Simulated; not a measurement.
The system is YbSe.

```
Yb Se
1.0
     0.00000    2.93350    2.93350
     2.93350    0.00000    2.93350
     2.93350    2.93350    0.00000
Yb Se
1 1
Cartesian
  0.0000 0.0000 0.0000
  2.9335 2.9335 2.9335
```

Base run:

```yaml
Program: an electronic-structure code
Functional: r2SCAN
Potentials_or_basis: built-in PAW
Cutoff: "500 eV (not typed: the program's choice for these potentials)"
k_mesh: 8 × 8 × 8
Occupations: fermi-dirac, width 0.05 eV
Spin: collinear spin, ferromagnetic start
Starting_moments: "[1.0, 0.0] μB"
Hubbard_terms: Yb f U = 1 eV
```

Its results: band gap on the k mesh none (metal or under the smearing width); pressure -0.5 GPa; net moment 0.00 μB per cell.

The run is repeated on the same cell with these changes: hubbard terms from Yb f U = 1 eV to Yb f U = 3 eV. What comes out?

Band gap on the k mesh 0.31 eV, indirect (least direct gap 0.53 eV); pressure 0.6 GPa; net moment 0.00 μB per cell.

Caveats: the magnetic or orbital state may not be the lowest; spin-orbit coupling is left out, which moves the levels of the heavy elements; the PAW data sets come from PBE, with cores solved anew for the run's functional, which leaves a small shift of forces and pressure; the density of states is complete only up to the lowest level of the last band computed; the starting moments weren't kept.

A k mesh can miss the band edges.

Timing: two timed runs behind this (inputs of 2 atoms) needed 11 s of wall time each, on 2 threads of Intel Xeon 6975P-C (Granite Rapids). Launch command: `dft run input.yaml --threads 2 --pin off --max-ram 5632MiB --backend cpu --events-out ev --progress --plain --runs-dir out`. The hosts were shared, and the program was a development build.
